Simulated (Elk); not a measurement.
**Where the states of MgSe lie**

```cif
data_structure
_symmetry_space_group_name_H-M 'F-43m'
_symmetry_Int_Tables_number 216
_cell_length_a 5.9379
_cell_length_b 5.9379
_cell_length_c 5.9379
_cell_angle_alpha 90.000
_cell_angle_beta 90.000
_cell_angle_gamma 90.000
_cell_volume 209.36
loop_
_atom_site_label
_atom_site_type_symbol
_atom_site_symmetry_multiplicity
_atom_site_Wyckoff_symbol
_atom_site_fract_x
_atom_site_fract_y
_atom_site_fract_z
_atom_site_occupancy
Mg1 Mg 4 a 0.00000 0.00000 0.00000 1
Se1 Se 4 c 0.25000 0.25000 0.25000 1
```

The runs use the primitive cell with vectors (0.000, 2.969, 2.969), (2.969, 0.000, 2.969), (2.969, 2.969, 0.000) Å, to which the k mesh refers.

Symmetry: F-43m, No. 216, cubic system. Conventional cell: a = 5.938 Å, b = 5.938 Å, c = 5.938 Å, α = 90.00°, β = 90.00°, γ = 90.00°. Mg (site symmetry -43m) is surrounded by 4 Se at 2.57 Å. Around Se (site symmetry -43m) lie 4 Mg at 2.57 Å.

The cell is the one relaxed in the Materials Project (mp-13031), not relaxed further here; entries there can be hypothetical.

The calculation used Elk 11.2.3 with local patches, DFT, PBE, all-electron APW+lo, Dirac cores, scalar-relativistic bands.

Numerical set-up: a Γ-centred 7×7×7 k mesh, Fermi–Dirac smearing of 0.0136 eV, R·Kmax = 8 on the mean sphere radius, lmax = 10, no spin polarisation; local orbitals for empty d or f shells were added to the species files; no run of a second program bears this one out, and levels, gaps and moments can depend on Elk's basis and start.

States per eV and cell, averaged over 0.4 eV, from -11.8 to 6.9 eV, with energies (bin centres) from the valence-band top; empty bins are left out. The partial columns, the largest 5 alone, are parts inside the muffin-tin spheres by angular momentum, or the part between the spheres (interstitial), summed over atoms of an element.

```json
{"E (eV)": "-11.7", "total": "0.14", "interstitial": "0.04", "Se p": "0.00", "Se s": "0.10", "Mg s": "0.00", "Mg p": "0.00"}
{"E (eV)": "-11.3", "total": "1.70", "interstitial": "0.39", "Se p": "0.00", "Se s": "1.26", "Mg s": "0.02", "Mg p": "0.01"}
{"E (eV)": "-10.9", "total": "2.89", "interstitial": "0.63", "Se p": "0.00", "Se s": "2.21", "Mg s": "0.02", "Mg p": "0.03"}
{"E (eV)": "-10.6", "total": "0.46", "interstitial": "0.10", "Se p": "0.00", "Se s": "0.35", "Mg s": "0.00", "Mg p": "0.00"}
{"E (eV)": "-3.2", "total": "0.16", "interstitial": "0.09", "Se p": "0.06", "Se s": "0.00", "Mg s": "0.01", "Mg p": "0.00"}
{"E (eV)": "-2.9", "total": "2.09", "interstitial": "1.06", "Se p": "0.78", "Se s": "0.01", "Mg s": "0.19", "Mg p": "0.03"}
{"E (eV)": "-2.5", "total": "1.97", "interstitial": "0.99", "Se p": "0.75", "Se s": "0.02", "Mg s": "0.17", "Mg p": "0.02"}
{"E (eV)": "-2.1", "total": "0.65", "interstitial": "0.32", "Se p": "0.27", "Se s": "0.01", "Mg s": "0.03", "Mg p": "0.01"}
{"E (eV)": "-1.7", "total": "1.38", "interstitial": "0.65", "Se p": "0.62", "Se s": "0.01", "Mg s": "0.03", "Mg p": "0.05"}
{"E (eV)": "-1.3", "total": "2.04", "interstitial": "0.91", "Se p": "0.99", "Se s": "0.01", "Mg s": "0.03", "Mg p": "0.08"}
{"E (eV)": "-0.9", "total": "3.06", "interstitial": "1.28", "Se p": "1.60", "Se s": "0.00", "Mg s": "0.02", "Mg p": "0.12"}
{"E (eV)": "-0.5", "total": "3.00", "interstitial": "1.17", "Se p": "1.68", "Se s": "0.00", "Mg s": "0.01", "Mg p": "0.10"}
{"E (eV)": "-0.2", "total": "1.16", "interstitial": "0.43", "Se p": "0.68", "Se s": "0.00", "Mg s": "0.00", "Mg p": "0.03"}
{"E (eV)": "0.2", "total": "0.06", "interstitial": "0.02", "Se p": "0.03", "Se s": "0.00", "Mg s": "0.00", "Mg p": "0.00"}
{"E (eV)": "2.9", "total": "0.00", "interstitial": "0.00", "Se p": "0.00", "Se s": "0.00", "Mg s": "0.00", "Mg p": "0.00"}
{"E (eV)": "3.3", "total": "0.03", "interstitial": "0.02", "Se p": "0.00", "Se s": "0.00", "Mg s": "0.00", "Mg p": "0.00"}
{"E (eV)": "3.7", "total": "0.15", "interstitial": "0.11", "Se p": "0.01", "Se s": "0.01", "Mg s": "0.01", "Mg p": "0.01"}
{"E (eV)": "4.1", "total": "0.46", "interstitial": "0.33", "Se p": "0.03", "Se s": "0.03", "Mg s": "0.02", "Mg p": "0.02"}
{"E (eV)": "4.5", "total": "1.18", "interstitial": "0.83", "Se p": "0.09", "Se s": "0.08", "Mg s": "0.07", "Mg p": "0.05"}
{"E (eV)": "4.9", "total": "2.08", "interstitial": "1.44", "Se p": "0.16", "Se s": "0.11", "Mg s": "0.15", "Mg p": "0.09"}
{"E (eV)": "5.2", "total": "1.31", "interstitial": "0.91", "Se p": "0.10", "Se s": "0.05", "Mg s": "0.10", "Mg p": "0.05"}
{"E (eV)": "5.6", "total": "0.53", "interstitial": "0.34", "Se p": "0.04", "Se s": "0.00", "Mg s": "0.08", "Mg p": "0.01"}
{"E (eV)": "6.0", "total": "1.47", "interstitial": "0.94", "Se p": "0.15", "Se s": "0.02", "Mg s": "0.17", "Mg p": "0.05"}
{"E (eV)": "6.4", "total": "2.22", "interstitial": "1.45", "Se p": "0.23", "Se s": "0.03", "Mg s": "0.19", "Mg p": "0.11"}
{"E (eV)": "6.8", "total": "0.88", "interstitial": "0.58", "Se p": "0.08", "Se s": "0.01", "Mg s": "0.06", "Mg p": "0.06"}
```

(1) Which of the resolved shells contributes most in the top eV of the valence band?

Answers

(1) Se p, with 56 % of all states there; Mg p follows with 3 %.

Run time: the Elk run behind this (2 atoms in its input) took 50 s of wall time on one thread of Intel Xeon Platinum 8488C (Sapphire Rapids). Command: `OMP_NUM_THREADS=1 elk`. The host was shared, so the time is rough.
